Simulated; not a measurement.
This script for relaxations under a series of pressures of SnO, space group P4/nmm with the Python package of the program (0.2.0) holds a mistake.

Contents of `POSCAR_sno`:
```text
SnO
1.0
   3.79860000    0.00000000    0.00000000
   0.00000000    3.79860000    0.00000000
   0.00000000    0.00000000    4.84080000
Sn O
2 2
Direct
   0.50000000    0.00000000    0.23690000
   0.00000000    0.50000000    0.76310000
   0.00000000    0.00000000    0.00000000
   0.50000000    0.50000000    0.00000000
```

`sno.py`:
```python
'''Volume and enthalpy of SnO against pressure.'''

import dft as az
from ase.io import read
import numpy as np

def edges_and_angles(cell):
    cell = np.asarray(cell)
    a, b, c = np.linalg.norm(cell, axis=1)
    cosines = cell[1] @ cell[2] / (b * c), cell[0] @ cell[2] / (a * c), cell[0] @ cell[1] / (a * b)
    return (a, b, c, *np.degrees(np.arccos(cosines)))


def main() -> None:
    atoms = read('POSCAR_sno', format='vasp')
    cell = az.Crystal.from_ase(atoms)

    model = (
        cell.calculation()
        .kpoints(mesh=(6, 6, 6))
        .occupations('fixed')
        .functional('lda')
        .basis(35 * az.Ry)
    )

    # H = F + PV, with 1 GPa A^3 = 1/160.21766 eV
    rows = []
    for pressure in [0, 5, 10, 20]:
        done = model.relax(cell=True, pressure=pressure).run()
        cell = done.lattice.cell_ang
        n_atoms = len(done.lattice.sites)
        volume = abs(np.linalg.det(cell)) / n_atoms
        enthalpy = done.report['free_energy_ev'] / n_atoms + pressure * volume / 160.21766
        rows.append((pressure, volume, enthalpy, *edges_and_angles(cell)))
        print(f'{pressure} GPa done: {volume:.4f} A^3/atom')

    print(' P (GPa)  V (A^3/atom)  H (eV/atom)     a       b       c')
    for row in rows:
        print('{:8.1f} {:12.4f} {:14.5f} {:7.4f} {:7.4f} {:7.4f}'.format(*row[:6]))
    p, v = np.array([row[0] for row in rows], float), np.array([row[1] for row in rows])
    print('mean bulk modulus between rows (GPa):', np.round(-np.diff(p) / np.diff(np.log(v)), 1))


if __name__ == '__main__':
    main()
```

```console
$ python sno.py
RunWarning: iter 1: σ=0 fill of 20 bands saw a band overlap (occupied 10.7557 eV > unoccupied 10.3023 eV) — on an unconverged iterate often a transient of an unconverged empty band; one that stands at the close is told there (band_overlap_at_count); if the [...]
RunWarning: the bands overlap at the fill by count (20 filled at each k-point of a channel): the highest filled level, 10.415915 eV at k-index 0, stands 0.1422 eV over the lowest empty one, 10.273720 eV at k-index 36, so that a fill of the lowest levels lies [...]
0 GPa done: 16.5923 A^3/atom
5 GPa done: 15.1769 A^3/atom
10 GPa done: 14.3439 A^3/atom
20 GPa done: 13.2637 A^3/atom
 P (GPa)  V (A^3/atom)  H (eV/atom)     a       b       c
     0.0      16.5923    -3217.46091  3.7702  3.7702  4.6692
     5.0      15.1769    -3216.96800  3.7243  3.7243  4.3767
    10.0      14.3439    -3216.50817  3.6885  3.6885  4.2173
    20.0      13.2637    -3215.64929  3.6323  3.6323  4.0213
mean bulk modulus between rows (GPa): [ 56.1  88.6 127.7]
```
(Warnings from the package without file and line, shortened, repeats left out.)

No error stopped it. What is wrong with the input all the same?

The fault: fixed occupations, though the bands overlap at this level of theory. Mended:

```diff
--- before
+++ after
@@ -20,3 +20,3 @@
         .kpoints(mesh=(6, 6, 6))
-        .occupations('fixed')
+        .occupations('fermi_dirac', width=0.05)
         .functional('lda')
```

With that change:

```console
$ python sno.py
0 GPa done: 16.4741 A^3/atom
5 GPa done: 15.0615 A^3/atom
10 GPa done: 14.2582 A^3/atom
20 GPa done: 13.1674 A^3/atom
 P (GPa)  V (A^3/atom)  H (eV/atom)     a       b       c
     0.0      16.4741    -3217.46195  3.7640  3.7640  4.6512
     5.0      15.0615    -3216.97206  3.7056  3.7056  4.3875
    10.0      14.2582    -3216.51543  3.6649  3.6649  4.2462
    20.0      13.1674    -3215.66162  3.5975  3.5975  4.0697
mean bulk modulus between rows (GPa): [ 55.8  91.2 125.6]
```

Notes:
- Total energies depend on the potentials; only differences at equal settings carry meaning.
- At a fixed pressure a relaxation lowers the enthalpy F + PV, while F alone can rise.
- The mesh is modest for a metal, so energies can be off by several to tens of meV an atom and pressures by half a GPa or more; differences at equal mesh fare better.
- The structure is a deposited one; some such entries were measured under pressure or heat, so a shift against it needn't be the functional's error alone.
- Symmetry holds the cell in this phase, whether or not it is the stable one at each pressure.
- It ran for 2 min on 1 thread of Arm Neoverse V2, on a shared host, peak memory 0.49 GiB.
